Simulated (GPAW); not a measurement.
K2LiAlH6:

```xyz
10
Lattice="0.0000 3.8803 3.8803 3.8803 0.0000 3.8803 3.8803 3.8803 0.0000" Properties=species:S:1:pos:R:3 pbc="T T T"
K     1.9402    1.9402    1.9402
K     5.8205    5.8205    5.8205
Al    0.0000    0.0000    0.0000
Li    3.8803    3.8803    3.8803
H     5.9921    3.8803    3.8803
H     1.7686    3.8803    3.8803
H     3.8803    5.9921    3.8803
H     3.8803    1.7686    3.8803
H     3.8803    3.8803    5.9921
H     3.8803    3.8803    1.7686
```

The cell comes from a database or a generator and needn't be the stable form of this composition.

Base run:

| Quantity | Value |
| --- | --- |
| Program | GPAW 26.7.0 |
| Functional | AM05 |
| Potentials or basis | PAW data sets generated in the run's folder for this functional |
| Cutoff | 800 eV |
| Basis | pw |
| k mesh | 5 × 5 × 5 |
| Occupations | fermi-dirac, width 0.05 eV |
| Spin | no spin polarisation |

Its results: band gap on the k mesh 2.41 eV, indirect (least direct gap 2.89 eV); largest force 0.158 eV/Å.

**Question.** The run is repeated on the same cell with these changes: functional from AM05 to optB88-vdW; potentials or basis from PAW data sets generated in the run's folder for this functional to GPAW PAW data sets (gpaw-data 1.2.1). What comes out?

**Answer.** Band gap on the k mesh 2.83 eV, indirect (least direct gap 3.26 eV); largest force 0.116 eV/Å.

Caveats: the PAW data sets were made with another functional, which shifts forces and pressure a little (some runs).

A k mesh can miss the band edges.

Wall-clock times with 10 atoms in the input: optB88-vdW band structure, 2.1 min; AM05 band structure, 2.6 min. They ran on one thread of AMD EPYC 7B13 (Zen 3). The times give a sense of scale, and aren't a controlled comparison. The hosts were shared with other jobs, which can slow a run.
